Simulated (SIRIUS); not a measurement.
# CuO (Tenorite) under changes of volume

One of the cells (10.163 Å³/atom); the others are scaled copies at fixed shape and fractional positions:

```
Cu O
1.0
     2.34465   -1.71340    0.00000
     2.34465    1.71340    0.00000
    -0.86055    0.00000    5.05944
Cu O
2 2
Direct
  0.49680 0.00320 0.50000
  0.00320 0.49680 0.00000
  0.40560 0.57140 0.75370
  0.57140 0.40560 0.25370
```

```yaml
Program: SIRIUS 7.12.0
Functional: PBEsol
Potentials_or_basis: PseudoDojo 0.4.1 PBEsol standard (scalar relativistic)
Cutoff: 1254 eV
Density_cutoff: 5016 eV
k_mesh: 10 × 10 × 5
Occupations: fermi-dirac, width 0.05 eV
Spin: no spin polarisation
```

```csv
volume (Å³/atom),energy over the lowest point (meV/atom),pressure (GPa),largest force (eV/Å)
9.553,12.39,9.4,0.917
9.756,3.44,4.8,0.845
9.959,0.00,0.7,0.780
10.163,?,?,?
10.366,7.33,-6.2,0.758
10.569,17.09,-9.1,0.757
10.772,30.31,-11.7,0.761
```

What does the run at 10.163 Å³/atom give?

Energy over the lowest point 1.48 meV/atom; pressure -3.0 GPa; largest force 0.765 eV/Å.

Worked out: A Birch-Murnaghan fit of order 3 (a polynomial in V^(-2/3)) to the other rows has its minimum at 10.00 Å³/atom with B0 = V·E''(V) = 186 GPa and B' = 4.7 at fixed shape and positions, which overstates the stiffness. It gives 1.48 meV/atom at 10.163 Å³/atom, against the run's 1.48, and -dE/dV = -3.0 GPa, against -3.0.

Energies are extrapolated to zero smearing.

Caveats: the run has no spin polarisation.

Run times: 7 timed runs behind this (PBEsol single point; inputs of 4 atoms) needed 2.4 to 2.7 min of wall time each (median 2.5 min), on 4 threads of Intel Xeon Platinum 8259CL (Skylake/Cascade Lake). The hosts were shared with other jobs.
